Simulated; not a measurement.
Task: a single point from an input typed as a dict of LiTaS₂, space group P6_3/mmc, with the program through its Python package. Give the script and its output. Settings: PBE, PAW, cutoff 510 eV, Gaussian smearing of 0.1 eV.

```yaml
crystal:
  lattice:
    - [3.34861, 0.00000, 0.00000]
    - [-1.67431, 2.89998, 0.00000]
    - [0.00000, 0.00000, 12.88806]
  atoms:
    - { symbol: Li, position: [0.00000, 0.00000, 0.50000] }
    - { symbol: Li, position: [0.00000, 0.00000, 0.00000] }
    - { symbol: Ta, position: [0.00000, 0.00000, 0.75000] }
    - { symbol: Ta, position: [0.00000, 0.00000, 0.25000] }
    - { symbol: S, position: [0.66667, 0.33333, 0.62788] }
    - { symbol: S, position: [0.33333, 0.66667, 0.37212] }
    - { symbol: S, position: [0.33333, 0.66667, 0.12788] }
    - { symbol: S, position: [0.66667, 0.33333, 0.87212] }
```

Script `litas2.py`:
```python
'''Single point of LiTaS2 through the engine session.'''

import json

import dft as az
import numpy as np

settings = {
    'crystal': {
        'lattice': [[3.348613, 0.0, 0.0], [-1.674307, 2.899984, 0.0], [0.0, 0.0, 12.888059]],
        'atoms': [
            {'symbol': 'Li', 'position': [0.0, 0.0, 0.5]},
            {'symbol': 'Li', 'position': [0.0, 0.0, 0.0]},
            {'symbol': 'Ta', 'position': [0.0, 0.0, 0.75]},
            {'symbol': 'Ta', 'position': [0.0, 0.0, 0.25]},
            {'symbol': 'S', 'position': [0.666667, 0.333333, 0.627876]},
            {'symbol': 'S', 'position': [0.333333, 0.666667, 0.372124]},
            {'symbol': 'S', 'position': [0.333333, 0.666667, 0.127876]},
            {'symbol': 'S', 'position': [0.666667, 0.333333, 0.872124]},
        ],
    },
    'kpoints': {'mp_grid': {'kspacing': 0.3}},
    'hamiltonian': {'xc': 'pbe'},
    'scf': {'occupations': {'method': 'gaussian', 'width': 0.1}},
    'basis': {'ecutwfc': 510},
    'output': {'forces': True, 'stress': True, 'eigenvalues': True},
}

out = az.Session.from_dict(settings).plan().execute()
r = out.report

print('%-22s %14.5f eV' % ('F = E - TS', r['free_energy_ev']))
print('%-22s %14.5f eV' % ('E', r['internal_energy_ev']))
print('%-22s %14.5f eV' % ('Harris-Foulkes', r['harris_foulkes_ev']))
print('%-22s %14.5f eV' % ('Fermi level', r['fermi_energy_ev']))

# forces in eV per angstrom
forces = np.array(r['forces_ev_ang'])
norms = np.linalg.norm(forces, axis=1)
print('largest force {:.4f} eV/A on atom {}'.format(norms.max(), norms.argmax()))
print(np.array2string(forces, precision=4, suppress_small=True))

keep = ['free_energy_ev', 'energy_sigma0_ev', 'fermi_energy_ev', 'n_iterations', 'converged', 'magnetization_mub', 'n_kpoints']
with open('litas2.json', 'w') as handle:
    json.dump({key: r[key] for key in keep}, handle, indent=1)
```

Output of `python litas2.py`:
```text
DeckWarning: the atoms were moved onto the symmetric positions of the space group found under crystal.symmetry.tolerance 1.0e-5 (fractional; no operation is sought that the atoms, as they stand in a [...]
F = E - TS               -23892.45261 eV
E                        -23892.45261 eV
Harris-Foulkes           -23892.45261 eV
Fermi level                  11.91615 eV
largest force 0.0704 eV/A on atom 4
[[ 0.     -0.      0.    ]
 [ 0.     -0.      0.    ]
 [ 0.     -0.      0.    ]
 [-0.      0.     -0.    ]
 [ 0.     -0.     -0.0704]
 [-0.      0.      0.0704]
 [-0.      0.     -0.0704]
 [ 0.     -0.      0.0704]]
```
(Warnings from the package without file and line, shortened.)

File `litas2.json` afterwards:
```json
{
 "free_energy_ev": -23892.45260769959,
 "energy_sigma0_ev": -23892.452607699586,
 "fermi_energy_ev": 11.916147912507435,
 "n_iterations": 6,
 "converged": true,
 "magnetization_mub": 0.0,
 "n_kpoints": 20
}
```

Absolute energies stand on the zero of these potentials, so only differences at equal settings mean something. A total without «per atom» is that of the cell as typed. Spin is left out of this run. An absolute Fermi energy rests on an arbitrary zero of the periodic potential and has no direct meaning. An opening on this mesh may only mean that it misses a point where bands touch. Spin-orbit coupling, which matters for elements this heavy, is left out. The structure comes from a database of computed cells and needn't be a stable or known phase. Wall time of the script: 6.1 s on 1 thread of Intel(R) Xeon(R) Platinum 8488C (Sapphire Rapids) (shared host), peak memory 0.51 GiB.

(Lines on the test bed's own set-up are left out of the output.)
